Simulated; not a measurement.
## Ge: the effect of target pressure

Ge:

```xyz
4
Lattice="3.9976 0.0000 0.0000 -1.9988 3.4620 0.0000 0.0000 0.0000 6.5994" Properties=species:S:1:pos:R:3 pbc="T T T"
Ge    0.0000    2.3080    6.1843
Ge    1.9988    1.1540    2.8846
Ge    0.0000    2.3080    3.7148
Ge    1.9988    1.1540    0.4151
```

This isn't the form of Ge at room conditions, which is diamond.

Alike in all runs:

```yaml
Program: an electronic-structure code
Task: relaxation of cell and atoms
Functional: PBEsol
Potentials_or_basis: all-electron LAPW, scalar-relativistic
Basis_error_allowed: 0.002 eV/atom
k_mesh: 8 × 8 × 4
Occupations: fermi-dirac, width 0.05 eV
Spin: no spin polarisation
```

Each run relaxes the cell or the atoms first.

**Question.** One run gave: relaxed volume 18.87 Å³/atom. Which target pressure did it use?
A. 10 GPa
B. 20 GPa
C. 30 GPa
D. 0 GPa
E. 5 GPa

**Answer.** B.

```csv
target pressure,relaxed volume (Å³/atom)
0 GPa,22.82
5 GPa,21.40
10 GPa,20.37
20 GPa,18.87
30 GPa,17.79
```

Caveats: the volume moved by over 15 % (some runs).

Runs at the PBE level aren't shown here.

Timing: 5 timed runs behind this (PBEsol cell relaxation; inputs of 4 atoms) needed 37 to 82 s of wall time each (median 54 s), on 2 threads of Arm Neoverse V2. The hosts were shared, so the times are rough. The program was a development build.
